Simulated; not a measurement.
This is a band-structure calculation with a plane-wave code on SrZrO3 (I4/mcm) from a database structure; the level of theory is PBE. Cell and atoms come from a relaxation with r2SCAN.

The input:
```yaml
crystal:
  lattice:
    - [-2.8861362312, 2.8861362312, 4.1781662196]
    - [2.8861362312, -2.8861362312, 4.1781662196]
    - [2.8861362312, 2.8861362312, -4.1781662196]
  atoms:
    - { symbol: Sr, position: [0.75, 0.25, 0.5] }
    - { symbol: Sr, position: [0.25, 0.75, 0.5] }
    - { symbol: Zr, position: [0.0, 0.0, 0.0] }
    - { symbol: Zr, position: [0.5, 0.5, 0.0] }
    - { symbol: O, position: [0.1922327921, 0.6922327921, 0.8844655843] }
    - { symbol: O, position: [0.6922327921, 0.8077672079, 0.5] }
    - { symbol: O, position: [0.3077672079, 0.1922327921, 0.5] }
    - { symbol: O, position: [0.8077672079, 0.3077672079, 0.1155344157] }
    - { symbol: O, position: [0.25, 0.25, 0.0] }
    - { symbol: O, position: [0.75, 0.75, 0.0] }
kpoints:
  mp_grid: { grid: [6, 6, 6] }
  band_path:
    path:
      - [[0.0, 0.0, 0.0], [1.03522761997e-17, -1.03522761997e-17, 0.5], [0.25, 0.25, 0.25], [9.761596631991e-18, 0.5, -9.761596631991e-18], [0.0, 0.0, 0.0], [0.5, 0.5, -0.5], [0.36928950467, 0.63071049533, -0.36928950467]]
      - [[-0.36928950467, 0.36928950467, 0.36928950467], [0.0, 0.0, 0.0]]
      - [[1.03522761997e-17, -1.03522761997e-17, 0.5], [-0.2385790093401, 0.2385790093401, 0.5]]
      - [[0.5, 0.5, -0.2385790093401], [0.5, 0.5, -0.5]]
    npoints: 10
hamiltonian:
  xc: pbe
scf:
  occupations: { method: fermi_dirac, width: 0.02 }
  n_extra_bands: 6
output:
  forces: true
  stress: true
  eigenvalues: true
```

Run as `dft run input.yaml --threads 4 --pin off --max-ram 6451MiB --backend cpu --events-out ev --progress --plain --runs-dir out`. Wall time 5.5 s on 4 threads of Intel(R) Xeon(R) 6975P-C (Granite Rapids), on a shared host, load about 0.4 per core; peak host memory 0.64 GiB.

What the program printed (shortened):
```
Functional definition: PBE
Crystal: 10 atoms, lattice volume = 139.213 Å³
Basis set: ecut = 420 eV, 2717 PW (Γ)
Bands: 46, of which v1, the nominal top of the filled ones, is band 40 counted from 1 (39 counted from 0)
Symmetry: 16 space group operations
Space group: I4/mcm (ITA 140)
k-points: 30 of 216
preconditioner: auto → Resta (q_TF=auto, 2.488 Å⁻¹)  ε∞=4.0  [insulator: Δε(μ)=3.701 eV  σ=0.020 eV  ℏωp=26.7 eV]
SCF converged after 7 iterations
Free energy (F): -18878.681615 eV
Fermi energy:    10.870929 eV
--- Forces (eV/Å), atoms counted from 1 ---
  atom   1  Sr      0.00000      0.00000      0.00000
  atom   2  Sr      0.00000      0.00000      0.00000
  atom   3  Zr      0.00000      0.00000      0.00000
  atom   4  Zr      0.00000      0.00000      0.00000
  atom   5  O     -0.03937    -0.03937      0.00000
  atom   6  O       0.03937    -0.03937      0.00000
  atom   7  O     -0.03937      0.03937      0.00000
  atom   8  O       0.03937      0.03937      0.00000
  atom   9  O       0.00000      0.00000      0.00000
  atom  10  O       0.00000      0.00000      0.00000
--- Stress (GPa, compression-positive) ---
        2.863297       0.000000       0.000000
        0.000000       2.863297       0.000000
        0.000000       0.000000       2.784805
  P = ⅓ Tr σ = 2.8371 GPa (28.371 kbar)
--- Band table (eV; the first three rows and the last of 30) ---
  k-point 0: bands = […, 8.5064, 8.8406, 8.9194, 8.9194, 8.9206, 8.9206, 12.7158, 12.7158, 13.0393, 14.0821, …]
  k-point 1: bands = […, 8.2979, 8.7221, 8.7538, 8.7670, 8.8080, 8.9735, 12.7702, 13.1920, 13.5106, 14.5922, …]
  k-point 2: bands = […, 7.8818, 8.2296, 8.5050, 8.6965, 8.7388, 8.9993, 12.8922, 14.1181, 14.3129, 14.7949, …]
  k-point 29: bands = […, 8.0061, 8.0061, 8.3360, 8.8748, 8.8888, 8.8888, 13.2998, 14.3894, 14.3894, 14.9858, …]
```

The rows of the band table are 0: (0, 0, 0) = Γ, 1: (0, 0, 1/6), 2: (0, 0, 1/3), 29: (-1/2, -1/2, -1/2) = M.

Levels along the path, in eV from the valence top (v1 is the last filled band, c1 the first empty one):
```tsv
point	distance (1/Å)	v3	v2	v1	c1	c2	c3
Γ	0.00	-0.08	-0.08	-0.08	3.72	3.72	4.04
·	0.38	-0.27	-0.24	-0.01	3.83	4.66	4.93
X	0.77	-0.33	-0.25	0.00	3.96	5.55	5.62
·	0.96	-0.53	-0.32	-0.09	4.26	5.63	5.67
P	1.15	-0.45	-0.40	-0.40	4.97	4.97	5.66
·	1.42	-0.61	-0.38	-0.38	5.07	5.07	5.60
N	1.69	-0.49	-0.22	-0.22	5.31	5.31	5.40
·	2.02	-0.24	-0.23	-0.12	4.25	4.25	4.57
Γ	2.35	-0.08	-0.08	-0.08	3.72	3.72	4.04
·	2.73	-0.30	-0.10	-0.10	4.16	4.61	4.61
M	3.10	-0.13	-0.11	-0.11	4.30	5.39	5.39
·	3.25	-0.32	-0.20	-0.08	4.45	5.36	5.36
S	3.39	-0.59	-0.35	-0.07	4.82	5.26	5.26
S₀	3.39	-0.59	-0.35	-0.07	4.82	5.26	5.26
·	3.71	-0.23	-0.23	-0.21	4.55	4.59	5.18
·	4.11	-0.11	-0.09	-0.08	3.74	3.75	4.09
Γ	4.19	-0.08	-0.08	-0.08	3.72	3.72	4.04
X	4.19	-0.33	-0.25	0.00	3.96	5.55	5.62
·	4.30	-0.36	-0.36	-0.02	4.05	5.54	5.64
·	4.49	-0.46	-0.46	-0.19	4.53	5.38	5.49
R	4.56	-0.42	-0.31	-0.30	4.76	5.19	5.46
G	4.56	-0.42	-0.31	-0.30	4.76	5.19	5.46
·	4.64	-0.48	-0.35	-0.19	4.95	5.01	5.42
·	4.84	-0.27	-0.16	-0.10	4.41	5.35	5.38
M	4.96	-0.13	-0.11	-0.11	4.30	5.39	5.39
```

The PBE gap is indirect, 3.72 eV (Γ–X (0.90 of the way from Γ) to Γ), below the direct gap of 3.79 eV at Γ–X (0.20 of the way from Γ). The mean pressure at these positions is +2.84 GPa, compression counted positive. The largest force is 0.06 eV/Å.

The values are computed, spin-unpolarised, and not measurements.

The runs are scalar-relativistic, without spin-orbit coupling.
